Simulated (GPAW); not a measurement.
# SiRh (P2_13) in GPAW: single point with PBE

Aim: the single point of SiRh with PBE.

All numbers are computed with GPAW 26.7.0; they aren't measurements. Logs are shortened: lines on timing, memory, paths and dates and some standing lists are left out, and cuts for length are marked. The log counts tension as positive stress, the text compression.

**1. Starting point**

It takes space group P2_13 (No. 198, cubic). Conventional cell: a = 4.686 Å, b = 4.686 Å, c = 4.686 Å, α = 90.00°, β = 90.00°, γ = 90.00°. Around Rh (site symmetry 3) lie 7 Si at 2.48 to 2.53 Å. Si (site symmetry 3) is surrounded by 7 Rh at 2.48 to 2.53 Å.

The cell comes from a database or a generator and needn't be the stable form of this composition.

**2. Single point, PBE**

File run.py:

```python
from ase.dft.bandgap import bandgap
from ase.io import read, write
from ase.units import GPa
from gpaw import GPAW, PW

atoms = read('SiRh.cif')

calc = GPAW(mode=PW(500),
            xc='PBE',
            kpts={'size': (4, 4, 4), 'gamma': True},
            occupations={'name': 'fermi-dirac', 'width': 0.05},
            nbands=66,
            convergence={'density': 1e-05, 'energy': 1e-05},
            maxiter=80,
            txt='gpaw.txt')
atoms.calc = calc
energy = atoms.get_potential_energy()
forces = atoms.get_forces()
stress = atoms.get_stress()
calc.write('gs.gpw')
write('result.traj', atoms)
print(f'Energy: {energy:.6f} eV')
print('Forces (eV/A):')
print(forces.round(4))
print('Stress (GPa):', (stress / GPa).round(3))
print('Fermi level:', round(calc.get_fermi_level(), 4), 'eV')
print(f'Gap: {bandgap(calc)[0]:.4f} eV, direct: {bandgap(calc, direct=True)[0]:.4f} eV')
```

File SiRh.cif:

```cif
data_SiRh
_cell_length_a 4.68607869
_cell_length_b 4.68607869
_cell_length_c 4.68607869
_cell_angle_alpha 90.00000000
_cell_angle_beta 90.00000000
_cell_angle_gamma 90.00000000
_space_group_name_H-M_alt 'P2_13'
_space_group_name_Hall 'P 2ac 2ab 3'
_space_group_IT_number 198
loop_
_space_group_symop_operation_xyz
'x,y,z'
'-x+1/2,-y,z+1/2'
'x+1/2,-y+1/2,-z'
'-x,y+1/2,-z+1/2'
'z,x,y'
'z+1/2,-x+1/2,-y'
'-z,x+1/2,-y+1/2'
'-z+1/2,-x,y+1/2'
'y,z,x'
'-y,z+1/2,-x+1/2'
'-y+1/2,-z,x+1/2'
'y+1/2,-z+1/2,-x'
loop_
_atom_site_label
_atom_site_type_symbol
_atom_site_symmetry_multiplicity
_atom_site_Wyckoff_symbol
_atom_site_fract_x
_atom_site_fract_y
_atom_site_fract_z
_atom_site_occupancy
Rh1 Rh 4 a 0.1532927300 0.1532927300 0.1532927300 1
Si1 Si 4 a 0.8419011200 0.8419011200 0.8419011200 1
```

Potentials or basis: GPAW PAW data sets (gpaw-data 1.2.1), pw.

The run is started by

```sh
OMP_NUM_THREADS=1 python run.py
```

gpaw.txt:

```text
__  _  _
 | _ |_)|_||  |
 |__||  | ||/\| - 26.7.0

Input parameters:
  mode=PW(ecut=500.0),
  convergence={'density': 1e-05, 'energy': 1e-05},
  kpts=MonkhorstPack(size=(4, 4, 4), gamma=True),
  maxiter=80,
  nbands=66,
  occupations=Occupations(name='fermi-dirac', width=0.05),
  xc=XC(name='PBE')

Diagonalizing LCAO Hamiltonian
Converting LCAO to pw mode
    .-----------.
   /|         Si|
  / |           |
 *  |   RhRh    |
 |  Si          |
 |  |        Rh |
 |  .--SiSi-----.
 | /           /
 |/Rh         /
 *-----------*

Atoms  # Å, Bohr magnetons
|   | symbol |        x |        y |        z |    initial magnetic moments |
|---|--------|----------|----------|----------|-----------------------------|
| 0 |     Rh | 0.718342 | 0.718342 | 0.718342 | ( 0.0000,  0.0000,  0.0000) |
| 1 |     Rh | 1.624698 | 3.967737 | 3.061381 | ( 0.0000,  0.0000,  0.0000) |
| 2 |     Rh | 3.061381 | 1.624698 | 3.967737 | ( 0.0000,  0.0000,  0.0000) |
| 3 |     Rh | 3.967737 | 3.061381 | 1.624698 | ( 0.0000,  0.0000,  0.0000) |
| 4 |     Si | 3.945215 | 3.945215 | 3.945215 | ( 0.0000,  0.0000,  0.0000) |
| 5 |     Si | 3.083903 | 0.740864 | 1.602176 | ( 0.0000,  0.0000,  0.0000) |
| 6 |     Si | 1.602176 | 3.083903 | 0.740864 | ( 0.0000,  0.0000,  0.0000) |
| 7 |     Si | 0.740864 | 1.602176 | 3.083903 | ( 0.0000,  0.0000,  0.0000) |

Unit cell  # Å
| periodic |        x |        y |        z |  lengths |    angles |
|----------|----------|----------|----------|----------|-----------|
|      yes | 4.686079 | 0.000000 | 0.000000 | 4.686079 | 90.000000 |
|      yes | 0.000000 | 4.686079 | 0.000000 | 4.686079 | 90.000000 |
|      yes | 0.000000 | 0.000000 | 4.686079 | 4.686079 | 90.000000 |

Number of symmetries: 3
Symmetry operations  # r_c * U_cc + t_c -> r_c
|   | kind |            matrix            |
|---|------|------------------------------|
| 0 |  E   |  1, 0, 0,  0, 1, 0,  0, 0, 1 |
| 1 |  C3  |  0, 1, 0,  0, 0, 1,  1, 0, 0 |
| 2 |  C3  |  0, 0, 1,  1, 0, 0,  0, 1, 0 |

BZ-sampling:
  Number of BZ points: 64
  Number of IBZ points: 14

  Monkhorst-Pack size: [4, 4, 4]
  Monkhorst-Pack shift: [0.125, 0.125, 0.125]

K-points  # in reciprocal-cell coordinates
|     |                                coordinates |     weight |
|-----|--------------------------------------------|------------|
|   0 | (  0.00000000,   0.00000000,   0.00000000) | 0.01562500 |
|   1 | (  0.25000000,   0.00000000,  -0.25000000) | 0.09375000 |
|   2 | (  0.25000000,   0.00000000,   0.00000000) | 0.09375000 |
|   3 | (  0.25000000,   0.25000000,  -0.25000000) | 0.09375000 |
|   4 | (  0.25000000,   0.25000000,   0.00000000) | 0.09375000 |
|   5 | (  0.25000000,   0.25000000,   0.25000000) | 0.03125000 |
|   6 | (  0.50000000,   0.00000000,   0.00000000) | 0.04687500 |
|   7 | (  0.50000000,   0.00000000,   0.25000000) | 0.09375000 |
|   8 | (  0.50000000,   0.25000000,  -0.25000000) | 0.09375000 |
|   9 | (  0.50000000,   0.25000000,   0.00000000) | 0.09375000 |
| ... |                                            |            |
|  13 | (  0.50000000,   0.50000000,   0.50000000) | 0.01562500 |

Plane wave coefficients: 2624
Cutoff: 500.0 eV

Spin-components: 1 (collinear spins)
Bands:           66
Projectors:      44
Spin-degeneracy: 2
Datatype:        complex128

Parallelization:
  kpt:    1
  domain: 1
  band:   1

Density:
  Valence electrons: 76.0
  Components: 1
  Grid points: [25 25 25]
  Charge: 0.0  # |e|

Potential:
  Grid points: [25 25 25]

species:
  Rh:
    name:    Rhodium
    Z:       45.0
    valence: 15
    core:    30
    charge:  0.0  # [|e|]
    compensation charges:
      type: gauss
      rc: 0.38  # [Å]
      lmax: 2
    cutoffs:
      filter: 2.48  # [Å]
      core: 2.35  # [Å]
    projectors
    | kind |    occ | energy [eV] | rcut [Å] |
    |------|--------|-------------|----------|
    |   5s |  1.000 |      -4.297 |    1.270 |
    |   4p |  6.000 |     -50.429 |    1.381 |
    |   5p |  0.000 |      -0.852 |    1.381 |
    |   4d |  8.000 |      -5.942 |    1.244 |
    |    s |        |      22.915 |    1.270 |
    |    d |        |      21.270 |    1.244 |

    Using partial waves for Rh as LCAO basis

  Si:
    name:    Silicon
    Z:       14.0
    valence: 4
    core:    10
    charge:  0.0  # [|e|]
    compensation charges:
      type: gauss
      rc: 0.33  # [Å]
      lmax: 2
    cutoffs:
      filter: 1.86  # [Å]
      core: 2.06  # [Å]
    projectors
    | kind |    occ | energy [eV] | rcut [Å] |
    |------|--------|-------------|----------|
    |   3s |  2.000 |     -10.812 |    1.058 |
    |   3p |  2.000 |      -4.081 |    1.058 |
    |    s |        |      16.399 |    1.058 |
    |    p |        |      23.130 |    1.058 |
    |    d |        |       0.000 |    1.058 |

    Using partial waves for Si as LCAO basis

Reference energy: -552083.965002  # eV

eigensolver:
  PPCG
  Converge bands: occupied
  niter=2

density mixing:
  MSR1-Mixer
  Pratt-step length: 0.05
  Maximum mixing coefficient: 0.75
  Old densities: 10
  SVD Regularization: 0.005
  Good broyden scale: 1.0
  Trust region scale: 1.0
  Backstep threshold: 4.0
  History deletion threshold: 6.0
  Fourier metric: weight=20.0, sigma=0.015

occupation numbers:
  Fermi-Dirac:
    width: 0.0500  # eV

poisson solver:
  ecut: 4000.0  # eV

xc functional:
  name: PBE with 2 nearest neighbor stencil

convergence criteria:
- Maximum integral of absolute [dens]ity change: 1e-05 electrons / valence electron
- Maximum [total energy] change in last 3 cyles: 1e-05 eV / valence electron
- Maximum integral of absolute [eigenst]ate change: 4e-08 eV^2 / valence electron
maximum number of iterations: 80

SCF iterations
|iter     | |      energy | eigst |  dens |
|---------|-|-------------|-------|-------|
|iter:   1| |  -58.370168 | +0.65 |       |
|iter:   2| |  -58.435374 | -1.22 | -1.13 |
|iter:   3| |  -80.637206 | -0.18 | -1.14 |
|iter:   4| |  -57.783252 | -0.68 | -0.68 |
|iter:   5| |  -56.801937 | -1.60 | -1.36 |
|iter:   6| |  -56.832852 | -2.71 | -2.18 |
|iter:   7| |  -56.781859 | -3.23 | -2.09 |
|iter:   8| |  -56.782908 | -3.94 | -2.67 |
|iter:   9| |  -56.782918 | -4.90 | -3.26 |
|iter:  10| |  -56.782926c| -5.84 | -4.08 |
|iter:  11| |  -56.782927c| -6.61 | -4.31 |
|iter:  12| |  -56.782928c| -7.27 | -4.73 |
|iter:  13| |  -56.782928c| -7.55c| -5.49c|

Converged in 13 steps
Energy contributions relative to reference atoms: (reference = -552083.965002)

Energy contributions:
  Kinetic:          31.293555
  Coulomb:         -30.268875
  Zero:             -0.274459
  External:          0.000000
  Xc:              -57.528531
  Entropy:          -0.009237
  Spinorbit:         0.000000
  ----------------------------
  Free energy:     -56.787546
  Extrapolated:    -56.782928

dipole moment: (-0.000013, -0.000013, -0.000013)  # |e|*Ang

Fermi level: 12.044
Eigenvalues  # (at kpt = [0.000, 0.000, 0.000])
| band index |      eig [eV] | occ [0-2] |
|------------|---------------|-----------|
|          0 |       -34.817 |     2.000 |
|        ... |               |           |
|         28 |         9.190 |     2.000 |
|         29 |         9.190 |     2.000 |
|         30 |         9.190 |     2.000 |
|         31 |        10.556 |     2.000 |
|         32 |        10.556 |     2.000 |
|         33 |        10.577 |     2.000 |
|         34 |        10.577 |     2.000 |
|         35 |        10.577 |     2.000 |
|         36 |        12.052 |     0.928 |
|         37 |        12.052 |     0.928 |
|         38 |        12.052 |     0.928 |
|         39 |        14.258 |     0.000 |
|         40 |        14.258 |     0.000 |
|         41 |        14.258 |     0.000 |
|         42 |        15.423 |     0.000 |
|         43 |        15.423 |     0.000 |
|        ... |               |           |
|         65 |        29.265 |     0.000 |

No gap
No difference between direct/indirect transitions

Forces  # eV/Ang
|        x |        y |        z |
|----------|----------|----------|
|  0.00406 |  0.00406 |  0.00406 |  # Rh   0
| -0.00416 | -0.00403 |  0.00411 |  # Rh   1
|  0.00411 | -0.00416 | -0.00403 |  # Rh   2
| -0.00403 |  0.00411 | -0.00416 |  # Rh   3
|  0.02374 |  0.02374 |  0.02374 |  # Si   4
| -0.02374 | -0.02371 |  0.02372 |  # Si   5
|  0.02372 | -0.02374 | -0.02371 |  # Si   6
| -0.02371 |  0.02372 | -0.02374 |  # Si   7

Stress tensor  # eV/Ang^3
|         x |         y |         z |
|-----------|-----------|-----------|
| -0.045587 | -0.000000 | -0.000000 |
| -0.000000 | -0.045587 | -0.000000 |
| -0.000000 | -0.000000 | -0.045587 |

# Writing to gs.gpw (mode='')
```

It took 45 s on 1 thread of AMD EPYC 7B13 (Zen 3), shared host; peak memory 0.22 GiB.

Results:

- Free energy: -56.7875 eV
- Pressure: 7.3 GPa
- Largest force: 0.041 eV/Å
- Band gap on the k mesh: none (metal or under the smearing width)

Forces on the atoms (eV/Å):
```
Rh   0.004  0.004  0.004
Rh  -0.004 -0.004  0.004
Rh   0.004 -0.004 -0.004
Rh  -0.004  0.004 -0.004
Si   0.024  0.024  0.024
Si  -0.024 -0.024  0.024
Si   0.024 -0.024 -0.024
Si  -0.024  0.024 -0.024
```

Caveat: the cutoff is short for stress and forces, so pressures can be off by a GPa or more.
